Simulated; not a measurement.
Molecular dynamics on a 1×1×1 supercell (4 atoms) of TlBiS₂ (R-3m), relaxed with r2SCAN+rVV10. Forces come from PBE in a PAW code: Langevin thermostat and barostat (NPT), 1000 K, steps of 1.5 fs. Spin polarisation is off, nuclei are classical, and the run is far too short for thermal averages.

```yaml
crystal:
  lattice:
    - [2.0487064256, 1.1828212063, 7.3486628721]
    - [-2.0487064256, 1.1828212063, 7.3486628721]
    - [0.0, -2.3656424126, 7.3486628721]
  atoms:
    - { symbol: Tl, position: [0.5, 0.5, 0.5] }
    - { symbol: Bi, position: [0.0, 0.0, 0.0] }
    - { symbol: S, position: [0.2622363533, 0.2622363533, 0.2622363533] }
    - { symbol: S, position: [0.7377636467, 0.7377636467, 0.7377636467] }
kpoints:
  mp_grid: { grid: [4, 4, 4] }
hamiltonian:
  xc: pbe
scf:
  occupations: { method: fermi_dirac, width: 0.086 }
md:
  ensemble: npt_langevin
  temperature: 1000
  timestep: 1.5
  n_steps: 20
  initial_velocities: maxwell_boltzmann
  seed: 9484
```

Run as `dft run input.yaml --threads 4 --pin off --max-ram 3686MiB --backend cpu --events-out ev --progress --plain --runs-dir out`. It took 63 s on 4 threads of Arm Neoverse N1 (shared host); peak host memory 0.53 GiB.

```
step  t (fs)  T (K)  free energy F from step 0 (meV/atom)  kinetic energy (meV/atom)  pressure (GPa)  volume (Å³/atom)  largest force (eV/Å)
   0       0    750                                   0.0                       96.9            2.32             26.71                  0.09
   1     1.5    790                                   0.2                      102.1            2.35             26.71                  0.11
   2       3    754                                   0.7                       97.4            2.35             26.69                  0.14
   3     4.5    656                                   1.5                       84.7            2.30             26.68                  0.18
   4       6    637                                   2.4                       82.4            2.30             26.68                  0.22
   5     7.5    685                                   3.4                       88.5            2.35             26.67                  0.26
   6       9    689                                   4.7                       89.1            2.39             26.67                  0.30
   7    10.5    887                                   6.0                      114.6            2.53             26.66                  0.35
   8      12    898                                   7.5                      116.1            2.58             26.65                  0.40
   9    13.5    895                                   9.2                      115.7            2.64             26.64                  0.45
  10      15    851                                  11.3                      110.0            2.71             26.62                  0.52
  11    16.5    750                                  13.7                       97.0            2.79             26.59                  0.57
  12      18    605                                  16.0                       78.2            2.85             26.57                  0.62
  13    19.5    517                                  18.1                       66.9            2.91             26.55                  0.66
  14      21    500                                  19.7                       64.6            2.97             26.53                  0.69
  15    22.5    431                                  21.0                       55.6            2.98             26.51                  0.71
  16      24    483                                  22.3                       62.5            3.07             26.49                  0.73
  17    25.5    512                                  23.8                       66.2            3.15             26.46                  0.76
  18      27    516                                  25.7                       66.7            3.23             26.42                  0.79
  19    28.5    432                                  27.5                       55.9            3.25             26.40                  0.81
  20      30    540                                  29.1                       69.8            3.35             26.39                  0.84
```

The temperature starts at 750 K, is lowest at step 15 (431 K, 22.5 fs) and ends at 540 K. The first value is 3/4 of the setting, since velocities are drawn without the motion of the centre of mass and T is counted over all atoms.

Positions (Å) and forces (eV/Å) at step 20:
```
cell (Å): 2.040 1.178 7.319; -2.040 1.178 7.319; 0.000 -2.356 7.319
Tl   0.056   0.075  10.942    -0.094  -0.068   0.328
Bi  -0.058   0.026   0.062    -0.137  -0.141  -0.815
S    0.011  -0.092   5.725    -0.359   0.134   0.051
S   -0.166  -0.051  16.172     0.590   0.075   0.437
```
